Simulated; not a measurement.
Bulk crystal (Bi2Te2Pb2S3) after relaxation:

```
CELL_PARAMETERS angstrom
4.22457 0.00000 0.00000
-2.11229 3.65859 0.00000
0.00000 0.00000 16.69160
ATOMIC_POSITIONS crystal
Bi 0.00000 0.00000 0.19268
Bi 0.00000 0.00000 0.80732
Te 0.33333 0.66667 0.91515
Te 0.66667 0.33333 0.08485
Pb 0.33333 0.66667 0.60194
Pb 0.66667 0.33333 0.39806
S 0.33333 0.66667 0.29691
S 0.66667 0.33333 0.70309
S 0.00000 0.00000 0.50000
```

Miller indices refer to the conventional cell of P-3m1 (No. 164), a = 4.225 Å, b = 4.225 Å, c = 16.692 Å, α = 90.00°, β = 90.00°, γ = 120.00°. The bulk's gap is 0.28 eV.

The (001) slab of 11 planes, 19.5 Å thick with 15 Å of vacuum as cut; outer planes Te (top) and Te (bottom).

Computed with DFT PBE+D3(BJ), scalar-relativistic, plane waves, PAW. Cutoff 420 eV; k points 9×9×1 on the computed 11-atom cell (Γ-centred); Gaussian smearing, width 0.05 eV; no spin polarisation. A dipole correction removes the field between periodic images along c.

The slab isn't stoichiometric (Bi2Te4Pb2S3), so its surface energy depends on the chemical potentials and isn't given.

With the atoms at the bulk's places:

For the slab as cut, the gap of the slab on the mesh is none (metal or semimetal) and the work function is 5.83 eV.

Problem. What changes when all atoms relax within this surface cell and its symmetry?

Solution. The energy falls by 0.227 J/m² a face, and the largest move is 0.51 Å.

- Gap of the slab on the mesh: none (metal or semimetal)
- Work function: 5.35 eV

```tsv
plane (bottom to top)	atoms	spacing to next, bulk (Å)	relaxed (Å)	change (%)
1	Te	2.833	2.170	-23.4
2	Te	1.800	1.875	+4.2
3	Bi	1.740	1.863	+7.1
4	S	1.688	1.632	-3.4
5	Pb	1.701	1.715	+0.8
6	S	1.701	1.715	+0.8
7	Pb	1.688	1.632	-3.4
8	S	1.740	1.863	+7.1
9	Bi	1.800	1.875	+4.2
10	Te	2.833	2.170	-23.4
11	Te
```

Spin-orbit coupling is left out, which matters for the bands of heavy elements. Gaps are read on the k points sampled, so a band crossing between them can be missed.

Wall-clock times, where recorded: PBE+D3(BJ) single point (2 runs, 9 to 11 atoms), 50 to 69 s each on one thread; PBE+D3(BJ) cell relaxation (2 runs, 2 to 9 atoms), 18 s to 2.1 min each on 1 to 4 threads; PBE+D3(BJ) relaxation (11 atoms), 6.4 min on one thread. They ran on Arm Neoverse V2 (where recorded). This isn't a like-for-like benchmark. Some hosts were shared, so the times are rough. The program was a development build.
